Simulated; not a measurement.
Computed with an electronic-structure code, DFT PBE, scalar-relativistic, plane waves, PAW. All cells share a 420 eV cutoff and Γ-centred k meshes spaced at most 0.3 Å⁻¹ (0.19 for metals, 2π included).

All energies are static (0 K, no zero-point motion). Larger cells and other orderings weren't all tried, so the list isn't exhaustive. The k mesh leaves about 4 meV/atom of noise in metals. No run is spin-polarised.

Order these relaxed structures of NiP2 by energy, lowest first, with the energy over the lowest of them.
A.

```
Ni P
1.0
     4.22110    0.00000    0.00000
    -2.11055    3.65558    0.00000
     0.00000    0.00000    2.49923
Ni P
1 2
Direct
  0.00000 0.00000 0.00000
  0.33333 0.66667 0.50000
  0.66667 0.33333 0.50000
```

B.

```
Ni P
1.0
     5.09355    0.00000    0.00000
     0.00000    5.09355    0.00000
     0.00000    0.00000    3.58956
Ni P
2 4
Direct
  0.00000 0.00000 0.00000
  0.50000 0.50000 0.50000
  0.30541 0.30541 0.00000
  0.19459 0.80541 0.50000
  0.69459 0.69459 0.00000
  0.80541 0.19459 0.50000
```

C.

```
Ni P
1.0
     3.25173   -2.80476    0.00000
     3.25173    2.80476    0.00000
    -2.76353    0.00000    4.90303
Ni P
2 4
Direct
  0.50000 0.00000 0.50000
  0.00000 0.50000 0.00000
  0.91884 0.68949 0.66686
  0.31051 0.08116 0.83314
  0.08116 0.31051 0.33314
  0.68949 0.91884 0.16686
```

C (0 meV/atom), B (482 meV/atom), A (781 meV/atom).

Time and hardware: 5 of the runs behind this (PBE cell relaxation) took 40 s to 2.5 min of wall time each (median 68 s), on one thread of various Arm Neoverse and Intel Xeon processors (where recorded). Some hosts were shared with other jobs. The program was a development build.
